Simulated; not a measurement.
# BeSe (F-43m): convergence with basis error

Aim: find how far basis error must go before the results for BeSe settle, at PBEsol. This setting moves, with any that are tied to it; all else stays.

Everything below comes from runs of the program. Logs are shortened: lines on timing, memory, paths and dates and some standing lists are left out, and cuts for length are marked.

## Step 1: Starting point

Symmetry: F-43m, No. 216, cubic system. The conventional cell has a = 5.070 Å, b = 5.070 Å, c = 5.070 Å, α = 90.00°, β = 90.00°, γ = 90.00°. Around Se (site symmetry -43m) lie 4 Be at 2.20 Å. Be (site symmetry -43m) has 4 Se at 2.20 Å as nearest neighbours.

## Step 2: With basis error 0.03 eV/atom

File input.yaml:

```yaml
crystal:
  lattice:
    - [0.0, 2.535, 2.535]
    - [2.535, 0.0, 2.535]
    - [2.535, 2.535, 0.0]
  atoms:
    - { symbol: Se, position: [0.75, 0.75, 0.75] }
    - { symbol: Be, position: [0.0, 0.0, 0.0] }
kpoints:
  mp_grid: { grid: [9, 9, 9] }
scf:
  occupations: { method: fermi_dirac, width: 0.05 }
hamiltonian:
  xc: pbesol
  pseudopotentials: { kind: all_electron, lapw: { basis_error: 0.03 } }
output:
  forces: true
  stress: true
  eigenvalues: true
```

Potentials or basis: all-electron LAPW, scalar-relativistic.

Started as:

```sh
$ dft run input.yaml --threads 1 --pin off --max-ram 3072MiB --backend cpu --events-out ev --progress --plain --runs-dir out
```

Run time: 6.2 s. Hardware: 1 thread of Intel Xeon at 2.50GHz (Skylake/Cascade Lake), shared host; peak memory 0.23 GiB.

What came out:

```
Free energy            : -66481.8820 eV
Pressure               : 3.2 GPa
Band gap on the k mesh : 2.47 eV, indirect (least direct gap 4.54 eV)
```

## Step 3: With basis error 0.01 eV/atom

Changes to input.yaml since step 2:

```diff
@@ -14,3 +14,3 @@
   xc: pbesol
-  pseudopotentials: { kind: all_electron, lapw: { basis_error: 0.03 } }
+  pseudopotentials: { kind: all_electron, lapw: { basis_error: 0.01 } }
 output:
```

Potentials or basis: all-electron LAPW, scalar-relativistic.

Started as:

```sh
$ dft run input.yaml --threads 1 --pin off --max-ram 3072MiB --backend cpu --events-out ev --progress --plain --runs-dir out
```

Wall time 7.7 s (1 thread of Intel Xeon at 2.50GHz (Skylake/Cascade Lake), shared host); peak memory 0.24 GiB.

What came out:

```
Free energy            : -66481.9009 eV
Pressure               : 3.0 GPa
Band gap on the k mesh : 2.47 eV, indirect (least direct gap 4.54 eV)
```

## Step 4: With basis error 0.003 eV/atom

Changes to input.yaml since step 3:

```diff
@@ -14,3 +14,3 @@
   xc: pbesol
-  pseudopotentials: { kind: all_electron, lapw: { basis_error: 0.01 } }
+  pseudopotentials: { kind: all_electron, lapw: { basis_error: 0.003 } }
 output:
```

Started as:

```sh
$ dft run input.yaml --threads 1 --pin off --max-ram 3072MiB --backend cpu --events-out ev --progress --plain --runs-dir out
```

Run time: 9.8 s. Hardware: 1 thread of Intel Xeon at 2.50GHz (Skylake/Cascade Lake), shared host; peak memory 0.25 GiB.

What came out:

* Free energy: -66481.9073 eV
* Pressure: 2.9 GPa
* Band gap on the k mesh: 2.47 eV, indirect (least direct gap 4.54 eV)

## Step 5: With basis error 0.001 eV/atom

Changes to input.yaml since step 4:

```diff
@@ -14,3 +14,3 @@
   xc: pbesol
-  pseudopotentials: { kind: all_electron, lapw: { basis_error: 0.003 } }
+  pseudopotentials: { kind: all_electron, lapw: { basis_error: 0.001 } }
 output:
```

Started as:

```sh
$ dft run input.yaml --threads 1 --pin off --max-ram 3072MiB --backend cpu --events-out ev --progress --plain --runs-dir out
```

Run time: 13 s. Hardware: 1 thread of Intel Xeon at 2.50GHz (Skylake/Cascade Lake), shared host; peak memory 0.27 GiB.

Results:

- Free energy: -66481.9091 eV
- Pressure: 2.9 GPa
- Band gap on the k mesh: 2.47 eV, indirect (least direct gap 4.54 eV)

## Step 6: With basis error 0.0003 eV/atom

Changes to input.yaml since step 5:

```diff
@@ -14,3 +14,3 @@
   xc: pbesol
-  pseudopotentials: { kind: all_electron, lapw: { basis_error: 0.001 } }
+  pseudopotentials: { kind: all_electron, lapw: { basis_error: 0.0003 } }
 output:
```

Potentials or basis: all-electron LAPW, scalar-relativistic.

Started as:

```sh
$ dft run input.yaml --threads 1 --pin off --max-ram 3072MiB --backend cpu --events-out ev --progress --plain --runs-dir out
```

Wall time 17 s (1 thread of Intel Xeon at 2.50GHz (Skylake/Cascade Lake), shared host); peak memory 0.3 GiB.

It converged, with:

```
Free energy            : -66481.9097 eV
Pressure               : 2.9 GPa
Band gap on the k mesh : 2.47 eV, indirect (least direct gap 4.54 eV)
```

## Step 7: With basis error 0.0001 eV/atom

Changes to input.yaml since step 6:

```diff
@@ -14,3 +14,3 @@
   xc: pbesol
-  pseudopotentials: { kind: all_electron, lapw: { basis_error: 0.0003 } }
+  pseudopotentials: { kind: all_electron, lapw: { basis_error: 0.0001 } }
 output:
```

Potentials or basis: all-electron LAPW, scalar-relativistic.

Started as:

```sh
$ dft run input.yaml --threads 1 --pin off --max-ram 3072MiB --backend cpu --events-out ev --progress --plain --runs-dir out
```

The program printed:

```text
Warning: RAYON_NUM_THREADS=1 ignored (pool sized by the plan → 1); use --threads N
LAPW: plane waves up to 9.554 Å⁻¹, error target 1.0e-4 eV per atom; small_component_spin mean_spin; Be in spheres of 0.919 Å, 4 of its electrons in bands, Dirac shells []; Se in spheres of 1.276 Å, 24 of its electrons in bands, Dirac shells [] (how accurate: hamiltonian.pseudopotentials.lapw.basis_error, Limitations)
Engine: dft, x86_64-unknown-linux-gnu
Pseudopotentials: kind: all_electron
Pseudopotential: Se, LAPW, valence charge 24, lapw/all_electron/scalar/gaussian/Se, Koelling and Harmon's equation, gaussian nucleus
Pseudopotential: Be, LAPW, valence charge 4, lapw/all_electron/scalar/gaussian/Be, Koelling and Harmon's equation, gaussian nucleus
Functional definition: PBEsol
  exchange = pbesol_x
  correlation = pbesol_c
Crystal: 2 atoms, lattice volume = 32.581 Å³
Basis set: ecut = 347.80366239670514 eV, 531 PW (Γ), exchange–correlation at level 2
Bands: 18, of which v1, the nominal top of the filled ones, is band 14 counted from 1 (13 counted from 0)
Symmetry: 24 space group operations
Space group: F-43m (ITA 216), of the structure as read, at distance tolerance 3.2e-5 Å
k-points: 35 of 729 (time reversal used)
Non-local potential: Se, projectors of the file, none
Non-local potential: Be, projectors of the file, none
Initial density: superposition of atomic densities (chi_scale 0.1, normalization cell, long waves kept (reshape's long-wave potential 0.00 eV rms))
Initial wavefunctions: plane waves of lowest kinetic energy (no species holds an atomic orbital)
Functional: x = pbesol(κ = 0.804, μ = 0.12345679012345678), c = pbesol(β = 0.046)
iter 1 solved again at ethr=1.61e-3 eV; its pass at ethr=1.00e-1 eV (dr2=4.50e-1 eV) is discarded
SCF iter   1: F=—  HF=-66482.057913 eV  |F-HF|=—  |Δ(HF+E_count)|=         —  Δρ=3.41e-2  dr2=4.52e-1  ethr=1.61e-3  ⟨swp⟩=2.0  Hψ=4228  notcnv=0
preconditioner: auto → none  [insulator: Δε(μ)=2.698 eV  Ē_g=12.423 eV  σ=0.050 eV  W_gap=1.00  n_scr=14 (ndim 8)  ℏωp=18.4 eV  f_vac=0.000  D(μ)=0.00/eV (n_scr^D=0)  ε∞_Penn≈3.2]
SCF iter   2: F=—  HF=-66481.926040 eV  |F-HF|=—  |Δ(HF+E_count)|=   1.32e-1  Δρ=1.37e-2  dr2=6.84e-2  ethr=1.61e-3  ⟨swp⟩=2.4  Hψ=1907  notcnv=0
iter 3 solved again at ethr=8.64e-7 eV; its pass at ethr=2.44e-4 eV (dr2=2.42e-4 eV) is discarded
SCF iter   3: F=—  HF=-66481.909736 eV  |F-HF|=—  |Δ(HF+E_count)|=   1.63e-2  Δρ=9.56e-4  dr2=2.45e-4  ethr=8.64e-7  ⟨swp⟩=3.0  Hψ=3212  notcnv=0
SCF iter   4: F=—  HF=-66481.909917 eV  |F-HF|=—  |Δ(HF+E_count)|=         —  Δρ=1.84e-4  dr2=1.68e-5  ethr=8.64e-7  ⟨swp⟩=2.0  Hψ=1751  notcnv=0
the basis was enlarged: its passes take 376.8 KiB over the memory plan, 1 of 1 planned eigensolver slots
SCF iter   5: F=—  HF=-66481.909898 eV  |F-HF|=—  |Δ(HF+E_count)|=   1.83e-5  Δρ=3.65e-5  dr2=2.14e-7  ethr=5.99e-8  ⟨swp⟩=2.0  Hψ=1750  notcnv=0
SCF iter   6: F=-66481.909898 eV  HF=-66481.909898 eV  |F-HF|=1.94e-8  |Δ(HF+E_count)|=   1.89e-8  Δρ=7.70e-6  dr2=1.53e-8  ethr=7.64e-10  ⟨swp⟩=3.0  Hψ=1876  notcnv=0
SCF 1 converged in 6 iterations: F = -66481.909898 eV  dr2 = 1.53e-8
SCF converged after 6 iterations
Free energy (F): -66481.909898 eV
Harris-Foulkes:  -66481.909898 eV  (|F-HF|=1.94e-8)
Internal energy: -66481.909898 eV  (E = F + TS)
E sigma→0 (E₀):  -66481.909898 eV
Fermi energy:    9.261022 eV
--- Per-component energies (eV) ---
  E_band       = -1775.541429
  E_kinetic    = 68040.218890
  E_xc         = -2427.448302
  E_electrostatic = -132094.680486  (all electrons and nuclei)
  E_smearing   = -0.000000  (= −TS)
  E_closure    = 0.000000  (closes the sum)
  E_atoms      = -66472.489251  (free atoms, spherical and without spin; not in F)
  Σ components = -66481.909898   (vs F -66481.909898, Δ=0.00e0)
  Basis errors (estimates in eV, not in F): energy 5.3e-5 per atom: plane waves 4.9e-5 (2.9e-5 summed), levels above the bands 7.3e-77, relativity 3.4e-9, radial functions 3.9e-6, core shells 1.2e-11; eigenvalues (radial functions only) 2.7e-7; not estimated: angular momenta, meshes, grids; target (lapw.basis_error) 1.0e-4; muffin-tin radii Be 0.919 Å, Se 1.276 Å
--- Forces (eV/Å), atoms counted from 1 ---
  atom   1  Se     0.00000000     0.00000000     0.00000000
  atom   2  Be    -0.00000000     0.00000000    -0.00000000
  max |Σ_I F_I| component: 5.09e-17 eV/Å
--- Stress (GPa, compression-positive) ---
        2.922785       0.000000      -0.000000
        0.000000       2.922785       0.000000
       -0.000000       0.000000       2.922785
  P = ⅓ Tr σ = 2.9228 GPa (29.228 kbar)
--- Band table (eV; the first three rows and the last of 35) ---
  k-point 0: bands = ["-198.6425", "-138.3083", "-138.3083", "-138.3083", "-90.7724", "-38.7571", "-38.7571", "-38.7571", "-38.7497", "-38.7497", "-6.0826", "8.0369", "8.0369", "8.0369", "12.5808", "13.0187", "13.0187", "13.0187"]
  k-point 1: bands = ["-198.6425", "-138.3083", "-138.3083", "-138.3083", "-90.7723", "-38.7571", "-38.7570", "-38.7570", "-38.7497", "-38.7497", "-5.9524", "6.8879", "7.8523", "7.8523", "12.6716", "13.3213", "13.3213", "14.1004"]
  k-point 2: bands = ["-198.6425", "-138.3083", "-138.3083", "-138.3083", "-90.7723", "-38.7568", "-38.7567", "-38.7567", "-38.7496", "-38.7496", "-5.5876", "4.9238", "7.4651", "7.4651", "12.6038", "13.8604", "13.8604", "16.1219"]
  k-point 34: bands = ["-198.6425", "-138.3083", "-138.3083", "-138.3083", "-90.7723", "-38.7565", "-38.7561", "-38.7551", "-38.7499", "-38.7492", "-4.1251", "3.2967", "4.0230", "4.8113", "13.7941", "14.7579", "15.4896", "17.2252"]
```

It took 21 s on 1 thread of Intel Xeon at 2.50GHz (Skylake/Cascade Lake), shared host; peak memory 0.32 GiB.

Results:

- Free energy: -66481.9099 eV
- Pressure: 2.9 GPa
- Band gap on the k mesh: 2.47 eV, indirect (least direct gap 4.54 eV)

## Step 8: The series at a glance

| basis error | energy less the tightest run, at zero smearing (meV/atom) | pressure (GPa) | SCF cycles | CPU time (s) | peak memory (GiB) |
| --- | --- | --- | --- | --- | --- |
| 0.03 eV/atom | 13.96 | 3.15 | 6 | 6.2 | 0.23 |
| 0.01 eV/atom | 4.52 | 3.00 | 6 | 7.7 | 0.24 |
| 0.003 eV/atom | 1.28 | 2.94 | 6 | 9.8 | 0.25 |
| 0.001 eV/atom | 0.39 | 2.93 | 6 | 13 | 0.27 |
| 0.0003 eV/atom | 0.08 | 2.92 | 6 | 17 | 0.3 |
| 0.0001 eV/atom | 0.00 | 2.92 | 6 | 21 | 0.32 |

Against the tightest run, the energy stays within 1 meV/atom from 0.001 eV/atom on; the pressure stays within 0.1 GPa from 0.01 eV/atom on. The tightest run that finished is the yardstick and may itself not be fully converged.

Caveats: an odd mesh through Γ misses points on the zone boundary, where band edges often lie.
